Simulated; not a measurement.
Input and command of a calculation (plane waves; scalar-relativistic PAW potentials unless the input names others):

```yaml
crystal:
  lattice:
    - [9.5403461, 0.0, 0.0]
    - [-4.77017305, 8.26218209, 0.0]
    - [0.0, 0.0, 10.48541425]
  atoms:
    - { symbol: Si, position: [0.0, 0.5, 0.3333333333] }
    - { symbol: Si, position: [0.5, 0.5, 0.6666666667] }
    - { symbol: Si, position: [0.5, 0.0, 0.0] }
    - { symbol: O, position: [0.5888577614, 0.7944288807, 0.8333333333] }
    - { symbol: O, position: [0.7944288807, 0.5888577614, 0.5] }
    - { symbol: O, position: [0.7944288807, 0.2055711193, 0.1666666667] }
    - { symbol: O, position: [0.4111422386, 0.2055711193, 0.8333333333] }
    - { symbol: O, position: [0.2055711193, 0.4111422386, 0.5] }
    - { symbol: O, position: [0.2055711193, 0.7944288807, 0.1666666667] }
basis:
  ecutwfc: 420
kpoints:
  mp_grid: { grid: [6, 6, 4] }
hamiltonian:
  xc: pbe
scf:
  occupations: { method: gaussian, width: 0.02 }
  max_iter: 60
output:
  forces: true
  eigenvalues: true
  stress: true
```

```bash
dft run input.yaml --threads 2 --pin off --max-ram 5120MiB --backend cpu --events-out ev --progress --plain --runs-dir out
```

Abridged log:
```
Basis set: ecut = 420 eV, 16139 PW (Γ), exchange–correlation on 128×128×144 points (8 copies of the dense FFT grid, shifted against one another)
Bands: 33, of which v1, the nominal top of the filled ones, is band 24 counted from 1 (23 counted from 0)
Symmetry: 12 space group operations
k-points: 21 of 144 (time reversal used)
SCF iter   1: F=—  HF=-5271.809752 eV  |F-HF|=—  |Δ(HF+E_count)|=         —  Δρ=1.81e-2  dr2=1.16e0  ethr=1.77e-3  ⟨swp⟩=7.8  Hψ=2808  notcnv=0
SCF iter   2: F=—  HF=-5272.695968 eV  |F-HF|=—  |Δ(HF+E_count)|=   8.86e-1  Δρ=4.88e-2  dr2=5.74e0  ethr=1.77e-3  ⟨swp⟩=3.0  Hψ=1517  notcnv=0  defer=34  recentre
SCF iter   3: F=—  HF=-5271.795551 eV  |F-HF|=—  |Δ(HF+E_count)|=   9.00e-1  Δρ=2.46e-2  dr2=1.52e0  ethr=1.77e-3  ⟨swp⟩=2.9  Hψ=1292  notcnv=0  defer=34
SCF iter   4: F=—  HF=-5271.790764 eV  |F-HF|=—  |Δ(HF+E_count)|=   4.79e-3  Δρ=1.82e-2  dr2=1.02e0  ethr=1.77e-3  ⟨swp⟩=1.0  Hψ=745  notcnv=0  defer=20
SCF iter   5: F=—  HF=-5271.886026 eV  |F-HF|=—  |Δ(HF+E_count)|=   9.53e-2  Δρ=3.16e-2  dr2=2.32e0  ethr=1.77e-3  ⟨swp⟩=1.0  Hψ=707  notcnv=0  defer=12  recentre
SCF iter   6: F=—  HF=-5271.777070 eV  |F-HF|=—  |Δ(HF+E_count)|=   1.09e-1  Δρ=1.62e-2  dr2=6.19e-1  ethr=1.77e-3  ⟨swp⟩=1.0  Hψ=727  notcnv=0  defer=12
SCF iter   7: F=—  HF=-5271.758653 eV  |F-HF|=—  |Δ(HF+E_count)|=   1.84e-2  Δρ=6.35e-3  dr2=9.83e-2  ethr=1.29e-3  ⟨swp⟩=1.0  Hψ=659  notcnv=0  defer=13
SCF iter   8: F=—  HF=-5271.773905 eV  |F-HF|=—  |Δ(HF+E_count)|=   1.53e-2  Δρ=1.53e-3  dr2=7.16e-3  ethr=2.05e-4  ⟨swp⟩=2.0  Hψ=756  notcnv=0  defer=34
SCF iter   9: F=—  HF=-5271.774799 eV  |F-HF|=—  |Δ(HF+E_count)|=   8.95e-4  Δρ=1.91e-3  dr2=8.48e-3  ethr=1.49e-5  ⟨swp⟩=3.0  Hψ=1025  notcnv=0  defer=34
SCF iter  10: F=—  HF=-5271.774544 eV  |F-HF|=—  |Δ(HF+E_count)|=   2.56e-4  Δρ=1.57e-4  dr2=8.87e-5  ethr=1.49e-5  ⟨swp⟩=1.0  Hψ=659  notcnv=0  defer=34
SCF iter  11: F=—  HF=-5271.774630 eV  |F-HF|=—  |Δ(HF+E_count)|=   8.60e-5  Δρ=6.13e-5  dr2=1.00e-5  ethr=1.85e-7  ⟨swp⟩=2.0  Hψ=1054  notcnv=0  defer=34
SCF iter  12: F=—  HF=-5271.774633 eV  |F-HF|=—  |Δ(HF+E_count)|=   2.80e-6  Δρ=2.38e-5  dr2=1.61e-6  ethr=2.09e-8  ⟨swp⟩=1.0  Hψ=659  notcnv=0  defer=34
SCF iter  13: F=—  HF=-5271.774633 eV  |F-HF|=—  |Δ(HF+E_count)|=   4.53e-7  Δρ=2.29e-5  dr2=1.21e-6  ethr=3.36e-9  ⟨swp⟩=1.3  Hψ=753  notcnv=0  defer=34
SCF iter  14: F=-5271.774633 eV  HF=-5271.774633 eV  |F-HF|=9.22e-9  |Δ(HF+E_count)|=   2.71e-8  Δρ=2.93e-6  dr2=2.27e-8  ethr=2.08e-10  ⟨swp⟩=8.8  Hψ=2746  notcnv=0
SCF 1 converged in 14 iterations: F = -5271.774633 eV  dr2 = 2.27e-8
SCF converged after 14 iterations
Free energy (F): -5271.774633 eV
Harris-Foulkes:  -5271.774633 eV  (|F-HF|=9.22e-9)
Internal energy: -5271.731907 eV  (E = F + TS)
E sigma→0 (E₀):  -5271.753270 eV
Entropy (-TS):   -0.042726 eV (-4.747 meV/atom)
Fermi energy:    -5.421078 eV
--- Forces (eV/Å), atoms counted from 1 ---
  atom   1  Si     0.00000000     0.00000000     0.00000000
  atom   2  Si     0.00000000     0.00000000     0.00000000
  atom   3  Si     0.00000000     0.00000000     0.00000000
  atom   4  O     -0.53673825    -0.30988598     0.00000000
  atom   5  O      0.00000000    -0.61977195     0.00000000
  atom   6  O     -0.53673825     0.30988598     0.00000000
  atom   7  O      0.53673825     0.30988598     0.00000000
  atom   8  O      0.00000000     0.61977195     0.00000000
  atom   9  O      0.53673825    -0.30988598     0.00000000
--- Stress (GPa, compression-positive) ---
       -3.385931       0.000000       0.000000
        0.000000      -3.385931       0.000000
        0.000000       0.000000      -3.330558
  P = ⅓ Tr σ = -3.3675 GPa (-33.675 kbar)
```

The run was meant for a cell not far from equilibrium. What should be changed?

The fault is a lattice typed in bohr (lattice vectors times 1.890). Setting it back cures it. The run converged all the same, with an energy at zero smearing 5.6 eV/atom above the reference's, pressure -3.37 GPa, largest force 0.620 eV/Å, no gap on the mesh, so convergence alone doesn't show that an input is right. A reference run of the cell with lattice vectors 5.0485 0.0000 0.0000; -2.5243 4.3722 0.0000; 0.0000 0.0000 5.5486 Å and the atoms in their places converged, and the end of its own relaxation has pressure 4.00 GPa, largest force 0.000 eV/Å, gap on the mesh 5.68 eV (its cell was held, or driven to that pressure on purpose).

Time: 34 s on 2 threads of Arm Neoverse V1, with other jobs on the host, peak memory 0.98 GiB.